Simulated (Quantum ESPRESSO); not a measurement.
**Li3ClO under changes of volume**

One of the cells (11.940 Å³/atom); the others are scaled copies at fixed shape and fractional positions:

```
Cl O Li
1.0
     3.90834    0.00000    0.00000
     0.00000    3.90834    0.00000
     0.00000    0.00000    3.90834
Cl O Li
1 1 3
Direct
  0.00000 0.00000 0.00000
  0.50000 0.50000 0.50000
  0.50000 0.50000 0.00000
  0.50000 0.00000 0.50000
  0.00000 0.50000 0.50000
```

The cell comes from a database or a generator and needn't be the stable form of this composition.

* Program: Quantum ESPRESSO 7.5
* Functional: LDA
* Potentials or basis: GBRV 1.5 LDA
* Cutoff: 612 eV
* Density cutoff: 4898 eV
* k mesh: 7 × 7 × 7
* Occupations: fermi-dirac, width 0.05 eV
* Spin: no spin polarisation

```tsv
volume (Å³/atom)	energy over the lowest point (meV/atom)	pressure (GPa)	gap on the mesh (eV)
11.224	0.00	-2.5	4.83
11.462	4.51	-3.6	4.81
11.701	10.49	-4.5	4.73
11.940	17.83	-5.4	4.61
12.179	?	?	?
12.418	35.97	-6.8	4.38
12.656	46.52	-7.4	4.27
```

What does the run at 12.179 Å³/atom give?

Energy over the lowest point 26.36 meV/atom; pressure -6.1 GPa; gap on the mesh 4.49 eV.

Worked out: A Birch-Murnaghan fit of order 3 (a polynomial in V^(-2/3)) to the other rows has no minimum within the range. It gives 26.36 meV/atom at 12.179 Å³/atom, against the run's 26.36, and -dE/dV = -6.1 GPa, against -6.1. A parabola through the other rows of the gap, of slope -5.89 eV per unit of ln V there, gives 4.52 eV, against the run's 4.49.

Energies are extrapolated to zero smearing.

Caveats: an odd mesh through Γ misses points on the zone boundary, where band edges often lie.

Time and hardware: 7 timed runs behind this (LDA single point; inputs of 5 atoms) needed 10 to 15 s of wall time each (median 14 s), on 2 MPI ranks of Intel Xeon Platinum 8488C (Sapphire Rapids). Launch command: `OMP_NUM_THREADS=1 mpirun -n 2 pw.x -nk 2 -in pw.in > pw.out`. The hosts were shared, so the times are rough.
